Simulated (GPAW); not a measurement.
Wanted: an ASE script for a GPAW 26.7.0 run.

```
Task                : relaxation of cell and atoms
Functional          : PBEsol
Dispersion          : D3(BJ)
Potentials or basis : PAW data sets generated in the run's folder for this functional
Cutoff              : 600 eV
Basis               : pw
k mesh              : 11 × 11 × 11
Occupations         : fermi-dirac, width 0.05 eV
Spin                : no spin polarisation
Maxiter             : 150
Optimizer           : BFGS
Fmax                : 0.02 eV/Å
Max steps           : 60
Convergence         : density=1e-05 forces=0.0001
```

Crystal: Ta.

```
Ta
1.0
    -1.65128    1.65128    1.65128
     1.65128   -1.65128    1.65128
     1.65128    1.65128   -1.65128
Ta
1
Direct
  0.00000 0.00000 0.00000
```

These files were run (other wordings do the same):

run.py

```python
from ase import Atoms
from ase.calculators.mixing import SumCalculator
from ase.filters import FrechetCellFilter
from ase.io import write
from ase.optimize import BFGS
from dftd3.ase import DFTD3
from gpaw import GPAW, PW, setup_paths

setup_paths.insert(0, '.')

atoms = Atoms(['Ta'],
              cell=[[-1.65128, 1.65128, 1.65128],
                    [1.65128, -1.65128, 1.65128],
                    [1.65128, 1.65128, -1.65128]],
              scaled_positions=[[0.0, 0.0, 0.0]],
              pbc=True)

calc = GPAW(mode=PW(600),
            xc='PBEsol',
            kpts={'size': (11, 11, 11), 'gamma': True},
            occupations={'name': 'fermi-dirac', 'width': 0.05},
            nbands=15,
            convergence={'density': 1e-05, 'forces': 0.0001},
            maxiter=150,
            txt='gpaw.txt')
atoms.calc = SumCalculator([calc, DFTD3(method='pbesol', damping='d3bj')])
opt = BFGS(FrechetCellFilter(atoms), trajectory='relax.traj', logfile='-')
done = opt.run(fmax=0.02, steps=60)
calc.write('gs.gpw')
write('result.traj', atoms)
print('Converged:', done)
print('Cell:', atoms.cell.cellpar().round(4))
print('Volume:', round(atoms.get_volume(), 4))
print(atoms.get_scaled_positions().round(5))
```

Potentials or basis: PAW data sets generated in the run's folder for this functional, pw.

Launch:

```sh
$ gpaw-setup -f PBEsol Ta
$ OMP_NUM_THREADS=1 python run.py
```

Results of the run:

| Quantity | Value |
| --- | --- |
| Relaxed volume | 17.10 Å³/atom |
| Relaxed cell | a = 2.811 Å, b = 2.811 Å, c = 2.811 Å, α = 109.47°, β = 109.47°, γ = 109.47° |
| Space group after relaxing (to 0.05 Å) | Im-3m (No. 229) |
| Energy gained by relaxing | 32.1 meV/atom |
| Ionic steps | 3 |
| Pressure after relaxing | 0.0 GPa |
| Band gap on the k mesh | none (metal or under the smearing width) |
| Dispersion energy per atom | -0.766 eV |

Caveat: the real-space grid changes only in steps as the cell moves; pairwise dispersion overbinds metals, which lowers pressure and volume.

Run time: 36 s on 1 thread of Intel(R) Xeon(R) Platinum 8488C (Sapphire Rapids), on a shared host, peak memory 0.17 GiB.
